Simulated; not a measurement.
**CeMg: frozen-core PAW against all-electron methods**

```
CELL_PARAMETERS angstrom
3.83872 0.00000 0.00000
0.00000 3.83872 0.00000
0.00000 0.00000 3.83872
ATOMIC_POSITIONS crystal
Ce 0.50000 0.50000 0.50000
Mg 0.00000 0.00000 0.00000
```

Atoms are numbered in the order listed.

Structure from Materials Project entry mp-1062 (possibly hypothetical), not relaxed further.

Where the f shell is localised, expect the real compound to differ from this run without U.

Spin–orbit coupling is left out, though it moves levels of the heavy atoms by tenths of an eV or more.

Methods: DFT, r2SCAN, PAW with the program's default frozen-core files, scalar-relativistic; DFT, r2SCAN, all-electron LAPW, scalar-relativistic.

For PAW: a Γ-centred 10×10×10 k mesh, Fermi–Dirac smearing of 0.03 eV, cutoff 500 eV, no spin polarisation; the PAW files were made with PBE, and the program remakes their frozen cores for this functional. LAPW targets a basis error of 0.25 meV/atom. The runs share mesh, smearing and spin set-up. Plane-wave (PAW) pressures include the program's estimate of the Pulay term.

Stress and pressure are positive in compression.

Levels count from the Fermi level.

PAW results:

| quantity | PAW |
| --- | --- |
| pressure (GPa) | -0.67 |
| highest filled level at R (eV) | -0.055 |
| lowest empty level at R (eV) | 0.349 |
| highest filled level at M (eV) | -0.129 |
| lowest empty level at M (eV) | 0.379 |
| highest filled level at Γ (eV) | -0.687 |
| lowest empty level at Γ (eV) | 0.186 |

Question: What does LAPW (all electrons) give for the same quantities?

Answer: 
```
                      quantity    LAPW
                pressure (GPa)   -0.67
highest filled level at R (eV)  -0.051
  lowest empty level at R (eV)   0.351
highest filled level at M (eV)  -0.129
  lowest empty level at M (eV)   0.381
highest filled level at Γ (eV)  -0.687
  lowest empty level at Γ (eV)   0.187
```

Cost: of two timed runs behind this (inputs of 2 atoms), the shorter needed 28 s of wall time and the longer 32 s, on one thread (processor not recorded). The program was a development build.
